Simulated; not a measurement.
A run of the program is set up as follows.

Contents of input.yaml:

```yaml
crystal:
  lattice:
    - [-2.05715, 2.05715, 3.383]
    - [2.05715, -2.05715, 3.383]
    - [2.05715, 2.05715, -3.383]
  atoms:
    - { symbol: Sr, position: [0.0, 0.0, 0.0] }
    - { symbol: C, position: [0.588, 0.588, 0.0] }
    - { symbol: C, position: [0.412, 0.412, 0.0] }
kpoints:
  mp_grid: { grid: [7, 7, 7] }
  band_path:
    path:
      - [0.0, 0.0, 0.0]
      - [0.0, 0.0, 0.5]
      - [-0.1848834041, 0.1848834041, 0.5]
      - [-0.3424417021, 0.3424417021, 0.3424417021]
      - [0.0, 0.0, 0.0]
      - [0.5, 0.5, -0.5]
      - [0.3424417021, 0.6575582979, -0.3424417021]
      - [0.0, 0.5, 0.0]
    npoints: 6
scf:
  occupations: { method: fermi_dirac, width: 0.05 }
hamiltonian:
  xc: pbesol
  pseudopotentials: { kind: all_electron, lapw: { basis_error: 0.002 } }
output:
  forces: true
  stress: true
  eigenvalues: true
```

Potentials or basis: all-electron LAPW, scalar-relativistic.

Run with:

```console
$ dft run input.yaml --threads 2 --pin off --max-ram 8192MiB --backend cpu --events-out ev --progress --plain --runs-dir out
```

Estimate the largest force.

6.593 eV/Å.

What does it give for the band gap along the path?

1.81 eV, indirect (least direct gap 2.56 eV).

Predict the pressure.

5.0 GPa.

Forces on the atoms (eV/Å):
```
Sr   0.000  0.000  0.000
C    0.000  0.000  6.593
C    0.000  0.000 -6.593
```

Caveat: forces of over 1 eV/Å show positions far from the minimum, so gaps and moduli don't describe the material at rest.

Cost: the PBEsol band structure behind this (3 atoms in its input) took 40 s of wall time on 2 threads of Arm Neoverse V1, with a peak memory of 0.67 GiB. The host was shared, so the time is rough. The program was a development build.
